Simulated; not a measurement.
## Y₂CI₂ (P-3m1), stationary points along a deformation path

Computed with DFT PBE+D3(BJ), scalar-relativistic, plane waves, PAW. The runs took a 420 eV cutoff, a Γ-centred 12×12×4 mesh and Gaussian smearing (0.05 eV). Spin–orbit coupling is left out, which matters for the heavy elements here. No spin polarisation. Energies are free energies at this smearing, counted from the undisturbed cell; pressure is positive in compression.

The undisturbed cell (as given, not relaxed at this level; it stands at -1.8 GPa, and it needn't be the usual structure):

```
Y C I
1.0
     3.87819    0.00000    0.00000
    -1.93910    3.35861    0.00000
     0.00000    0.00000   11.06945
Y C I
2 1 2
Direct
  0.33333 0.66667 0.11828
  0.66667 0.33333 0.88172
  0.00000 0.00000 0.00000
  0.33333 0.66667 0.68699
  0.66667 0.33333 0.31301
```

At fixed volume and fractional coordinates, lengths along (0.000, 0.000, 1.000) are scaled against those across it; ρ is that ratio over its starting value. V = 28.837 Å³/atom. Δσ is the stress along the axis less the mean stress across it (compression positive).

```csv
ρ,ΔE (meV/atom),Δσ (GPa),space group
0.850,121.8,10.91,P-3m1
0.920,37.2,6.65,P-3m1
1.000,0.0,0.51,P-3m1
1.100,43.8,-8.52,P-3m1
1.200,179.1,-17.22,P-3m1
```

Q: How does the stress give the slope of the energy, and where is the energy stationary?

A: Along the path d ln(length) is 2/3 d ln ρ on the axis and −1/3 d ln ρ across it, so dE/d ln ρ = −(2/3) V Δσ: the energy falls with ρ where Δσ is positive. Δσ vanishes or changes sign between ρ = 1.000 and 1.100, a minimum (near 1.01 by linear interpolation). Pairs of stationary points between two samples would go unseen, and could change a minimum read from distant neighbours into a maximum.

Q: Integrate that slope from ρ = 1 to 1.200 by the trapezoid rule.

A: With V/N in Å³ and 1 eV/Å³ = 160.2 GPa the slopes at ρ = 1.000, 1.100, 1.200 are -61, 1023, 2066 meV/atom per unit of ln ρ. The steps add 45.8 + 134.4 = 180.2 meV/atom, against 179.1 from the energies; the trapezoid rule misses the curvature of the slope within each step.

Forces appear on the atoms along this scan, and letting them relax would lower the energy and soften the response. The gap closes along the scan, which can put kinks into the curve.

Cost: 5 of the runs behind this (PBE+D3(BJ) single point; inputs of 5 atoms) took 14 to 16 s of wall time each (median 14 s), on one thread (processor not recorded). Launch command: `dft run input.yaml --threads 1 --pin off --max-ram 1228MiB --backend cpu --events-out ev --progress --plain --runs-dir out`. The program was a development build.
